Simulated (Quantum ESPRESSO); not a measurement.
Set up this calculation in Quantum ESPRESSO 7.5, as the native input.

| Property | Result |
| --- | --- |
| Task | single point |
| Functional | PBE |
| Potentials or basis | SSSP 1.3 efficiency PBE |
| Cutoff | 748 eV |
| Density cutoff | 5987 eV |
| k mesh | 8 × 8 × 8 |
| Occupations | fermi-dirac, width 0.05 eV |
| Spin | no spin polarisation |
| Mixing beta | 0.5 |
| Most SCF iterations | 120 |
| SCF threshold | 4e-10 Ry |

The system is BiSe.

```
CELL_PARAMETERS angstrom
0.00000 2.99500 2.99500
2.99500 0.00000 2.99500
2.99500 2.99500 0.00000
ATOMIC_POSITIONS crystal
Bi 0.00000 0.00000 0.00000
Se 0.50000 0.50000 0.50000
```

Measurements of this composition are mostly on another form, of space group No. 164.

These files were run (other wordings do the same):

pw.in

```
&CONTROL
  calculation = 'scf'
  prefix = 'pwscf'
  outdir = './tmp'
  pseudo_dir = './pseudo'
  tprnfor = .true.
  tstress = .true.
  disk_io = 'low'
/
&SYSTEM
  ibrav = 0
  nat = 2
  ntyp = 2
  ecutwfc = 55
  ecutrho = 440
  nbnd = 17
  occupations = 'smearing'
  smearing = 'fd'
  degauss = 0.00367493
/
&ELECTRONS
  conv_thr = 4d-10
  electron_maxstep = 120
  mixing_beta = 0.5
/
ATOMIC_SPECIES
Bi   208.9804 Bi_pbe_v1.uspp.F.UPF
Se    78.9710 Se_pbe_v1.uspp.F.UPF
CELL_PARAMETERS angstrom
   0.0000000000    2.9950000000    2.9950000000
   2.9950000000    0.0000000000    2.9950000000
   2.9950000000    2.9950000000    0.0000000000
ATOMIC_POSITIONS crystal
Bi     0.0000000000    0.0000000000    0.0000000000
Se     0.5000000000    0.5000000000    0.5000000000
K_POINTS automatic
8 8 8 0 0 0
```

pp_density.in

```
&INPUTPP
  prefix = 'pwscf'
  outdir = './tmp'
  filplot = 'density.dat'
  plot_num = 0
/
&PLOT
  nfile = 1
  filepp(1) = 'density.dat'
  iflag = 3
  output_format = 6
  fileout = 'density.cube'
/
```

pp_potential.in

```
&INPUTPP
  prefix = 'pwscf'
  outdir = './tmp'
  filplot = 'potential.dat'
  plot_num = 11
/
&PLOT
  nfile = 1
  filepp(1) = 'potential.dat'
  iflag = 3
  output_format = 6
  fileout = 'potential.cube'
/
```

Potentials or basis: SSSP 1.3 efficiency PBE.

Command:

```bash
$ OMP_NUM_THREADS=1 pw.x -in pw.in > pw.out
$ OMP_NUM_THREADS=1 pp.x -in pp_density.in > pp_density.out
$ OMP_NUM_THREADS=1 pp.x -in pp_potential.in > pp_potential.out
```

Results of the run:

```yaml
Pressure: 5.7 GPa
Band_gap_on_the_k_mesh: none (metal or under the smearing width)
```

Caveat: spin-orbit coupling is left out, which moves the levels of the heavy elements.

Run time: 38 s on 1 thread of Arm Neoverse V1, on a shared host, peak memory 0.25 GiB.
